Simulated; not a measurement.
# InPt3 (Yixunite) (Pm-3m): equation of state

Aim: energy against volume of InPt3 (Yixunite) in PBE, for its equilibrium volume and stiffness.

Program: an electronic-structure code. These are calculated values, not measurements. Logs are shortened: lines on timing, memory, paths and dates and some standing lists are left out, and cuts for length are marked.

### Step 1. Starting point

Symmetry: Pm-3m, No. 221, cubic system. The conventional cell has a = 3.988 Å, b = 3.988 Å, c = 3.988 Å, α = 90.00°, β = 90.00°, γ = 90.00°. Pt (site symmetry 4/mmm) is surrounded by 8 Pt at 2.82 Å and 4 In at 2.82 Å. Around In (site symmetry m-3m) lie 12 Pt at 2.82 Å.

### Step 2. Single point, PBE, 14.91 Å³/atom (volume scaled by 0.94)

input.yaml

```yaml
crystal:
  lattice:
    - [3.9065894016, 0.0, 0.0]
    - [0.0, 3.9065894016, 0.0]
    - [0.0, 0.0, 3.9065894016]
  atoms:
    - { symbol: Pt, position: [0.5, 0.0, 0.5] }
    - { symbol: Pt, position: [0.0, 0.5, 0.5] }
    - { symbol: Pt, position: [0.5, 0.5, 0.0] }
    - { symbol: In, position: [0.0, 0.0, 0.0] }
hamiltonian:
  xc: pbe
  pseudopotentials: { kind: paw }
kpoints:
  mp_grid: { grid: [7, 7, 7] }
scf:
  occupations: { method: fermi_dirac, width: 0.05 }
output:
  forces: true
  stress: true
  eigenvalues: true
  write_density: true
  write_potential: true
  elf: true
  volumetric_format: npy
```

Potentials or basis: built-in PAW.

Started as:

```console
dft run input.yaml --threads 2 --pin off --max-ram 5120MiB --backend cpu --events-out ev --progress --plain --runs-dir out
```

What it wrote:

```text
Warning: RAYON_NUM_THREADS=2 ignored (pool sized by the plan → 2); use --threads N
Engine: dft, aarch64-unknown-linux-gnu
Pseudopotentials: kind: paw
Pseudopotential: Pt, paw, valence charge 18, recommended cutoff 420 eV (normal), Pt.paw
Pseudopotential: In, paw, valence charge 13, recommended cutoff 420 eV (normal), In.paw
Functional definition: PBE
  parameter kappa = 0.804
  parameter beta = 0.06672455060314922
  exchange = pbe_x(kappa = kappa, mu = beta*pi^2/3)
  correlation = pbe_c(beta = beta)
Crystal: 4 atoms, lattice volume = 59.620 Å³
Basis set: ecut = 420 eV, 1189 PW (Γ), exchange–correlation on 54×54×54 points (8 copies of the dense FFT grid, shifted against one another)
Bands: 41, of which v1, the nominal top of the filled ones, is band 34 counted from 1 (33 counted from 0)
Symmetry: 48 space group operations
Space group: Pm-3m (ITA 221), of the structure as read, at distance tolerance 3.9e-5 Å
k-points: 20 of 343
Non-local potential: Pt, projectors of the file, l = 0: 3, l = 1: 2, l = 2: 2, l = 3: 1
Non-local potential: In, projectors of the file, l = 0: 2, l = 1: 2, l = 2: 2, l = 3: 2
PAW form: soft (Blöchl's): semilocal exchange-correlation on the pseudo side does not see the compensation charge
PAW one-centre angular grid: Pt, 590 points (default); XC on 64 Gauss nodes
PAW one-centre angular grid: In, 590 points (default); XC on 64 Gauss nodes
Initial density: superposition of atomic densities (neutral atoms: chi_scale 0, normalization atom), corrected by the library's trained network
Initial wavefunctions: pseudopotential atomic-orbital guess
Functional: x = pbe(κ = 0.804, μ = 0.2195149727645171), c = pbe(β = 0.06672455060314922)
SCF iter   1: F=—  HF=-43167.785712 eV  |F-HF|=—  |Δ(HF+E_count)|=         —  Δρ=5.74e-3  dr2=1.75e-2  ethr=1.77e-3  ⟨swp⟩=6.5  Hψ=3100  notcnv=0  defer=2
preconditioner: auto → Kerker (q_TF=auto, 2.782 Å⁻¹)  [metal: Δε(μ)=0.036 eV  Ē_g=12.317 eV  σ=0.050 eV  W_gap=0.18  n_scr=18 (ndim 8)  ℏωp=31.5 eV  f_vac=0.000  D(μ)=3.11/eV (n_scr^D=26)]
SCF iter   2: F=—  HF=-43167.784995 eV  |F-HF|=—  |Δ(HF+E_count)|=   7.16e-4  Δρ=2.80e-3  dr2=4.88e-3  ethr=2.60e-5  ⟨swp⟩=1.8  Hψ=1122  notcnv=0  defer=13
SCF iter   3: F=—  HF=-43167.784382 eV  |F-HF|=—  |Δ(HF+E_count)|=   6.13e-4  Δρ=5.01e-4  dr2=2.05e-4  ethr=7.28e-6  ⟨swp⟩=2.2  Hψ=1035  notcnv=0  defer=13
SCF iter   4: F=—  HF=-43167.784344 eV  |F-HF|=—  |Δ(HF+E_count)|=   3.86e-5  Δρ=1.15e-4  dr2=1.34e-5  ethr=3.06e-7  ⟨swp⟩=2.1  Hψ=1046  notcnv=0  defer=13
SCF iter   5: F=—  HF=-43167.784354 eV  |F-HF|=—  |Δ(HF+E_count)|=   1.06e-5  Δρ=3.30e-5  dr2=7.23e-7  ethr=2.00e-8  ⟨swp⟩=2.3  Hψ=1111  notcnv=0  defer=13
SCF iter   6: F=-43167.784354 eV  HF=-43167.784354 eV  |F-HF|=1.02e-8  |Δ(HF+E_count)|=   8.45e-8  Δρ=8.51e-6  dr2=3.89e-8  ethr=1.49e-10  ⟨swp⟩=12.2  Hψ=5782  notcnv=0
SCF 1 converged in 6 iterations: F = -43167.784354 eV  dr2 = 3.89e-8
SCF converged after 6 iterations
Free energy (F): -43167.784354 eV
Harris-Foulkes:  -43167.784354 eV  (|F-HF|=1.02e-8)
Internal energy: -43167.759199 eV  (E = F + TS)
E sigma→0 (E₀):  -43167.771777 eV
Entropy (-TS):   -0.025155 eV (-6.289 meV/atom)
Fermi energy:    22.751370 eV
--- Per-component energies (eV) ---
  E_band       = -284.298189
  E_kinetic    = 2173.001550
  E_local      = -5206.778084  (includes V_loc(G=0)·N_el)
  E_nonlocal   = 968.369334
  E_hartree    = 1985.943493
  E_xc         = -1006.995624
  E_vxc        = -1016.648176  (∫ρ·V_xc dr)
  E_paw        = -32520.511245  (= ΣΔE_a)
  E_vpaw       = -1174.121783  (= ΣTr[D̂ρ^β])
  E_aug_tail   = 0.000566  (compensation charges beyond the density's cutoff)
  E_ewald      = -9560.789190
  E_smearing   = -0.025155  (= −TS)
  E_closure    = -0.000000  (closes the sum)
  Σ components = -43167.784354   (vs F -43167.784354, Δ=0.00e0)
--- Forces (eV/Å), atoms counted from 1 ---
  atom   1  Pt     0.00000000    -0.00000000    -0.00000000
  atom   2  Pt     0.00000000    -0.00000000    -0.00000000
  atom   3  Pt     0.00000000    -0.00000000    -0.00000000
  atom   4  In    -0.00000000    -0.00000000    -0.00000000
  max |Σ_I F_I| component: 6.76e-29 eV/Å
--- Stress (GPa, compression-positive) ---
       28.243059       0.000000       0.000000
       -0.000000      28.243059       0.000000
        0.000000       0.000000      28.243059
  P = ⅓ Tr σ = 28.2431 GPa (282.431 kbar)
--- Band table (eV; the first three rows and the last of 20) ---
  k-point 0: bands = ["-75.6361", "-75.6004", "-75.6004", "-30.0580", "-30.0580", "-30.0580", "-29.8480", "-29.8480", "-29.8480", "-29.7209", "-29.7209", "-29.7209", "8.1257", "8.1257", "8.2070", "8.2070", "8.2070", "11.4857", "15.3823", "17.0210", "17.0210", "17.0210", "17.2771", "17.2771", "20.5087", "20.5087", "20.5087", "21.8171", "21.8171", "22.7703", "22.9084", "22.9084", "22.9084", "23.3177", "23.3177", "23.3177", "29.1294", "30.4106", "30.4106", "32.1811", "32.1811"]
  k-point 1: bands = ["-75.6345", "-75.6020", "-75.6004", "-30.0487", "-30.0487", "-30.0423", "-29.8507", "-29.8507", "-29.8487", "-29.7386", "-29.7278", "-29.7278", "8.1442", "8.1611", "8.2117", "8.2246", "8.2246", "11.7471", "15.5508", "17.0558", "17.1202", "17.1202", "17.1204", "17.4691", "20.1162", "20.1162", "20.4112", "21.3878", "21.7954", "22.1066", "22.1480", "22.1480", "22.5235", "23.3184", "24.4682", "24.4682", "28.8603", "30.3060", "31.1050", "32.2792", "32.2792"]
  k-point 2: bands = ["-75.6303", "-75.6062", "-75.6004", "-30.0249", "-30.0249", "-29.9980", "-29.8595", "-29.8595", "-29.8503", "-29.7875", "-29.7437", "-29.7437", "8.1854", "8.2223", "8.2413", "8.2647", "8.2647", "12.5100", "15.8902", "16.6238", "17.1406", "17.3690", "17.3690", "18.0125", "19.5036", "19.5036", "20.1893", "20.2006", "21.1209", "21.2698", "21.2698", "21.5549", "22.0277", "23.3202", "26.1954", "26.1954", "27.8425", "30.0558", "31.5421", "31.5421", "32.2625"]
  k-point 19: bands = ["-75.6134", "-75.6116", "-75.6116", "-30.1544", "-30.0141", "-30.0126", "-30.0126", "-29.7522", "-29.7522", "-29.7370", "-29.7349", "-29.7349", "8.1502", "8.1502", "8.1514", "8.3892", "8.3892", "14.3486", "16.2422", "16.5417", "16.5417", "18.6906", "18.6906", "18.9070", "19.2816", "19.7473", "19.7473", "20.6393", "20.6393", "20.6910", "21.3089", "21.3089", "22.2610", "22.8420", "23.0858", "23.0858", "26.6585", "27.5036", "27.5036", "28.4398", "36.4318"]
```

Run time: 2.2 s. Hardware: 2 threads of Arm Neoverse V1, shared host; peak memory 0.35 GiB.

What came out:

```
Free energy            : -43167.7844 eV
Pressure               : 28.2 GPa
Band gap on the k mesh : none (metal or under the smearing width)
```

### Step 3. Single point, PBE, 15.22 Å³/atom (volume scaled by 0.96)

Edit input.yaml of step 2 so:

```diff
@@ -2,5 +2,5 @@
   lattice:
-    - [3.9065894016, 0.0, 0.0]
-    - [0.0, 3.9065894016, 0.0]
-    - [0.0, 0.0, 3.9065894016]
+    - [3.934101501, 0.0, 0.0]
+    - [0.0, 3.934101501, 0.0]
+    - [0.0, 0.0, 3.934101501]
   atoms:
```

Potentials or basis: built-in PAW.

Started as:

```console
dft run input.yaml --threads 2 --pin off --max-ram 5120MiB --backend cpu --events-out ev --progress --plain --runs-dir out
```

It took 2.2 s on 2 threads of Arm Neoverse V1, shared host; peak memory 0.35 GiB.

The run converged. Its results:

```yaml
Free_energy: -43167.9807 eV
Pressure: 21.5 GPa
Band_gap_on_the_k_mesh: none (metal or under the smearing width)
```

### Step 4. Single point, PBE, 15.54 Å³/atom (volume scaled by 0.98)

Edit input.yaml of step 3 so:

```diff
@@ -2,5 +2,5 @@
   lattice:
-    - [3.934101501, 0.0, 0.0]
-    - [0.0, 3.934101501, 0.0]
-    - [0.0, 0.0, 3.934101501]
+    - [3.9612340929, 0.0, 0.0]
+    - [0.0, 3.9612340929, 0.0]
+    - [0.0, 0.0, 3.9612340929]
   atoms:
```

Started as:

```console
dft run input.yaml --threads 2 --pin off --max-ram 5120MiB --backend cpu --events-out ev --progress --plain --runs-dir out
```

Wall time 2.4 s (2 threads of Arm Neoverse V1, shared host); peak memory 0.36 GiB.

Results (log left out):

- Free energy: -43168.1266 eV
- Pressure: 15.5 GPa
- Band gap on the k mesh: none (metal or under the smearing width)

### Step 5. Single point, PBE, 15.86 Å³/atom

Edit input.yaml of step 4 so:

```diff
@@ -2,5 +2,5 @@
   lattice:
-    - [3.9612340929, 0.0, 0.0]
-    - [0.0, 3.9612340929, 0.0]
-    - [0.0, 0.0, 3.9612340929]
+    - [3.988, 0.0, 0.0]
+    - [0.0, 3.988, 0.0]
+    - [0.0, 0.0, 3.988]
   atoms:
@@ -21,5 +21 @@
   eigenvalues: true
-  write_density: true
-  write_potential: true
-  elf: true
-  volumetric_format: npy
```

Potentials or basis: built-in PAW.

Started as:

```console
dft run input.yaml --threads 2 --pin off --max-ram 5120MiB --backend cpu --events-out ev --progress --plain --runs-dir out
```

What it wrote:

```text
Warning: RAYON_NUM_THREADS=2 ignored (pool sized by the plan → 2); use --threads N
[... 9 set-up lines as earlier in the session ...]
Crystal: 4 atoms, lattice volume = 63.426 Å³
Basis set: ecut = 420 eV, 1237 PW (Γ), exchange–correlation on 54×54×54 points (8 copies of the dense FFT grid, shifted against one another)
Bands: 41, of which v1, the nominal top of the filled ones, is band 34 counted from 1 (33 counted from 0)
[... 1 set-up line as earlier in the session ...]
Space group: Pm-3m (ITA 221), of the structure as read, at distance tolerance 4.0e-5 Å
k-points: 20 of 343
[... 8 set-up lines as earlier in the session ...]
SCF iter   1: F=—  HF=-43168.228184 eV  |F-HF|=—  |Δ(HF+E_count)|=         —  Δρ=5.47e-3  dr2=1.57e-2  ethr=1.77e-3  ⟨swp⟩=6.2  Hψ=3020  notcnv=0  defer=2
preconditioner: auto → Kerker (q_TF=auto, 2.753 Å⁻¹)  [metal: Δε(μ)=0.079 eV  Ē_g=11.740 eV  σ=0.050 eV  W_gap=0.34  n_scr=26 (ndim 8)  ℏωp=30.6 eV  f_vac=0.000  D(μ)=3.28/eV (n_scr^D=26)]
SCF iter   2: F=—  HF=-43168.228187 eV  |F-HF|=—  |Δ(HF+E_count)|=   2.93e-6  Δρ=2.72e-3  dr2=4.50e-3  ethr=2.34e-5  ⟨swp⟩=1.9  Hψ=1144  notcnv=0  defer=15
SCF iter   3: F=—  HF=-43168.227752 eV  |F-HF|=—  |Δ(HF+E_count)|=   4.35e-4  Δρ=4.57e-4  dr2=1.80e-4  ethr=6.72e-6  ⟨swp⟩=2.1  Hψ=1007  notcnv=0  defer=15
SCF iter   4: F=—  HF=-43168.227727 eV  |F-HF|=—  |Δ(HF+E_count)|=   2.47e-5  Δρ=1.05e-4  dr2=1.22e-5  ethr=2.69e-7  ⟨swp⟩=2.1  Hψ=1003  notcnv=0  defer=15
SCF iter   5: F=—  HF=-43168.227730 eV  |F-HF|=—  |Δ(HF+E_count)|=   3.46e-6  Δρ=2.83e-5  dr2=5.18e-7  ethr=1.82e-8  ⟨swp⟩=2.1  Hψ=1042  notcnv=0  defer=15
SCF iter   6: F=-43168.227730 eV  HF=-43168.227730 eV  |F-HF|=1.24e-8  |Δ(HF+E_count)|=   3.16e-8  Δρ=7.42e-6  dr2=3.45e-8  ethr=1.49e-10  ⟨swp⟩=8.2  Hψ=3468  notcnv=0
SCF 1 converged in 6 iterations: F = -43168.227730 eV  dr2 = 3.45e-8
SCF converged after 6 iterations
Free energy (F): -43168.227730 eV
Harris-Foulkes:  -43168.227730 eV  (|F-HF|=1.24e-8)
Internal energy: -43168.200918 eV  (E = F + TS)
E sigma→0 (E₀):  -43168.214324 eV
Entropy (-TS):   -0.026813 eV (-6.703 meV/atom)
Fermi energy:    20.981320 eV
--- Per-component energies (eV) ---
  E_band       = -384.814327
  E_kinetic    = 2164.079168
  E_local      = -5490.971408  (includes V_loc(G=0)·N_el)
  E_nonlocal   = 968.079532
  E_hartree    = 2079.438142
  E_xc         = -1003.425968
  E_vxc        = -1011.807298  (∫ρ·V_xc dr)
  E_paw        = -32519.784720  (= ΣΔE_a)
  E_vpaw       = -1173.062685  (= ΣTr[D̂ρ^β])
  E_aug_tail   = 0.000616  (compensation charges beyond the density's cutoff)
  E_ewald      = -9365.616279
  E_smearing   = -0.026813  (= −TS)
  E_closure    = -0.000000  (closes the sum)
  Σ components = -43168.227730   (vs F -43168.227730, Δ=0.00e0)
--- Forces (eV/Å), atoms counted from 1 ---
  atom   1  Pt     0.00000000    -0.00000000     0.00000000
  atom   2  Pt     0.00000000     0.00000000     0.00000000
  atom   3  Pt     0.00000000    -0.00000000     0.00000000
  atom   4  In    -0.00000000     0.00000000     0.00000000
  max |Σ_I F_I| component: 1.20e-28 eV/Å
--- Stress (GPa, compression-positive) ---
       10.174010       0.000000       0.000000
       -0.000000      10.174010       0.000000
        0.000000       0.000000      10.174010
  P = ⅓ Tr σ = 10.1740 GPa (101.740 kbar)
--- Band table (eV; the first three rows and the last of 20) ---
  k-point 0: bands = ["-77.1903", "-77.1642", "-77.1642", "-31.5627", "-31.5627", "-31.5627", "-31.3940", "-31.3940", "-31.3940", "-31.2959", "-31.2959", "-31.2959", "6.5757", "6.5757", "6.6384", "6.6384", "6.6384", "10.3822", "14.2703", "15.7620", "15.7620", "15.7620", "15.9539", "15.9539", "18.9248", "18.9248", "18.9248", "20.1256", "20.1256", "20.9854", "21.2950", "21.2950", "21.2950", "21.4787", "21.4787", "21.4787", "26.7331", "28.0812", "28.0812", "30.2251", "30.2251"]
  k-point 1: bands = ["-77.1892", "-77.1653", "-77.1642", "-31.5554", "-31.5554", "-31.5503", "-31.3961", "-31.3961", "-31.3945", "-31.3098", "-31.3013", "-31.3013", "6.5891", "6.6032", "6.6417", "6.6507", "6.6507", "10.6285", "14.4228", "15.7986", "15.8101", "15.8527", "15.8527", "16.1359", "18.5877", "18.5877", "18.8363", "19.7559", "20.1079", "20.4646", "20.4646", "20.4651", "20.7678", "21.4794", "22.6704", "22.6704", "26.5986", "27.9977", "28.8284", "30.2812", "30.2812"]
  k-point 2: bands = ["-77.1861", "-77.1684", "-77.1642", "-31.5366", "-31.5366", "-31.5149", "-31.4028", "-31.4028", "-31.3957", "-31.3484", "-31.3139", "-31.3139", "6.6190", "6.6490", "6.6652", "6.6787", "6.6787", "11.3482", "14.6898", "15.3693", "15.8880", "16.0817", "16.0817", "16.6485", "18.0453", "18.0453", "18.6328", "18.6712", "19.5215", "19.6458", "19.6458", "19.9022", "20.3223", "21.4808", "24.3087", "24.3087", "25.7075", "27.7965", "29.4960", "29.4960", "30.1783"]
  k-point 19: bands = ["-77.1737", "-77.1724", "-77.1724", "-31.6416", "-31.5246", "-31.5234", "-31.5234", "-31.3230", "-31.3230", "-31.3059", "-31.3052", "-31.3052", "6.5900", "6.5900", "6.5909", "6.7790", "6.7790", "13.1796", "14.9820", "15.2653", "15.2653", "17.3101", "17.3101", "17.5052", "17.8454", "18.2795", "18.2795", "19.0594", "19.0594", "19.1608", "19.6818", "19.6818", "20.6471", "21.0526", "21.3071", "21.3071", "24.4875", "25.3530", "25.3530", "26.2872", "34.6713"]
```

It took 1.7 s on 2 threads of Arm Neoverse V1, shared host; peak memory 0.35 GiB.

Results:

```yaml
Free_energy: -43168.2277 eV
Pressure: 10.2 GPa
Band_gap_on_the_k_mesh: none (metal or under the smearing width)
```

### Step 6. Single point, PBE, 16.17 Å³/atom (volume scaled by 1.02)

Edit input.yaml of step 5 so:

```diff
@@ -2,5 +2,5 @@
   lattice:
-    - [3.988, 0.0, 0.0]
-    - [0.0, 3.988, 0.0]
-    - [0.0, 0.0, 3.988]
+    - [4.0144113657, 0.0, 0.0]
+    - [0.0, 4.0144113657, 0.0]
+    - [0.0, 0.0, 4.0144113657]
   atoms:
```

Potentials or basis: built-in PAW.

Started as:

```console
dft run input.yaml --threads 2 --pin off --max-ram 5120MiB --backend cpu --events-out ev --progress --plain --runs-dir out
```

Run time: 1.7 s. Hardware: 2 threads of Arm Neoverse V1, shared host; peak memory 0.35 GiB.

Results (log left out):

```
Free energy            : -43168.2892 eV
Pressure               : 5.5 GPa
Band gap on the k mesh : none (metal or under the smearing width)
```

### Step 7. Single point, PBE, 16.49 Å³/atom (volume scaled by 1.04)

Edit input.yaml of step 6 so:

```diff
@@ -2,5 +2,5 @@
   lattice:
-    - [4.0144113657, 0.0, 0.0]
-    - [0.0, 4.0144113657, 0.0]
-    - [0.0, 0.0, 4.0144113657]
+    - [4.0404797024, 0.0, 0.0]
+    - [0.0, 4.0404797024, 0.0]
+    - [0.0, 0.0, 4.0404797024]
   atoms:
```

Started as:

```console
dft run input.yaml --threads 2 --pin off --max-ram 5120MiB --backend cpu --events-out ev --progress --plain --runs-dir out
```

It took 1.8 s on 2 threads of Arm Neoverse V1, shared host; peak memory 0.36 GiB.

It converged, with:

```yaml
Free_energy: -43168.3157 eV
Pressure: 1.3 GPa
Band_gap_on_the_k_mesh: none (metal or under the smearing width)
```

### Step 8. Single point, PBE, 16.81 Å³/atom (volume scaled by 1.06)

Edit input.yaml of step 7 so:

```diff
@@ -2,5 +2,5 @@
   lattice:
-    - [4.0404797024, 0.0, 0.0]
-    - [0.0, 4.0404797024, 0.0]
-    - [0.0, 0.0, 4.0404797024]
+    - [4.0662159358, 0.0, 0.0]
+    - [0.0, 4.0662159358, 0.0]
+    - [0.0, 0.0, 4.0662159358]
   atoms:
```

Started as:

```console
dft run input.yaml --threads 2 --pin off --max-ram 5120MiB --backend cpu --events-out ev --progress --plain --runs-dir out
```

Wall time 1.8 s (2 threads of Arm Neoverse V1, shared host); peak memory 0.36 GiB.

It converged, with:

```
Free energy            : -43168.3111 eV
Pressure               : -2.4 GPa
Band gap on the k mesh : none (metal or under the smearing width)
```

### Step 9. Equation of state, PBE

Potentials or basis: built-in PAW.

No new run: the results of the series are fitted here.

Results:

```yaml
Equilibrium_volume: 16.60 Å³/atom
Bulk_modulus: 197 GPa
Pressure_derivative_of_the_bulk_modulus: 5.4
```

Energy against volume, from the lowest point:
```
volume (Å³/atom)  energy (meV/atom)
          14.905             132.84
          15.222              83.76
          15.539              47.28
          15.856              22.00
          16.174               6.62
          16.491               0.00
          16.808               1.15
```
